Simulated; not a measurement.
**Energy ranking of PIr₂ structures**

The calculation used DFT PBE, scalar-relativistic, plane waves, PAW. Settings: cutoff 420 eV, Γ-centred meshes no coarser than 0.19 Å⁻¹ for metals and 0.3 Å⁻¹ for insulators (2π included), Gaussian smearing.

All energies are static (0 K, no zero-point motion). The comparison covers the computed candidates alone. The k mesh leaves about 4 meV/atom of noise in metals. Spin–orbit coupling is left out. No run is spin-polarised.

```
#             started from         space group  atoms  V (Å³/atom)  ΔE (meV/atom)  gap on mesh (eV)  rattle test
1            database cell     Fm-3m (No. 225)      3         14.5              0              0.00            -
2  marcasite type, changed       Pnnm (No. 58)      6         14.9            198              0.00            -
3           a rattled cell          P1 (No. 1)      6         15.4            257              0.00            -
4              rutile type  P4_2/mnm (No. 136)      6         16.3            577              0.00            -
5       AlB2 type, changed    P6/mmm (No. 191)      3         15.1           1036              0.00  falls lower
```

The lowest structure: Space group Fm-3m (No. 225), cubic, a = 5.586 Å. P has 8 Ir at 2.42 Å; around Ir lie 4 P at 2.42 Å and 6 Ir at 2.79 Å. Its energy against the elements is -0.40 eV/atom. Formation energies are uncorrected and refer to the lowest elemental structures computed at the same level.

Space group Fm-3m (No. 225). a = 5.586 Å, b = 5.586 Å, c = 5.586 Å, α = 90.00°, β = 90.00°, γ = 90.00°
```csv
atom,site,symmetry,x,y,z
P,4a,m-3m,0.0000,0.0000,0.0000
Ir,8c,-43m,0.2500,0.7500,0.7500
```

The second: Space group Pnnm (No. 58), orthorhombic, a = 3.730 Å, b = 6.410 Å, c = 3.727 Å. P has 6 Ir at 2.33–2.34 Å; Ir has 3 P at 2.33–2.34 Å and 6 Ir at 2.83–2.85 Å.

Time and hardware: 11 of the runs behind this took 5.2 s to 6.3 min of wall time each (median 23 s), on 1 to 2 threads of various Arm Neoverse and Intel Xeon processors (where recorded). Launch command of the longest: `dft run input.yaml --threads 1 --pin off --max-ram 2560MiB --backend cpu --events-out ev --progress --plain --runs-dir out`. Some hosts were shared, and the program was a development build.
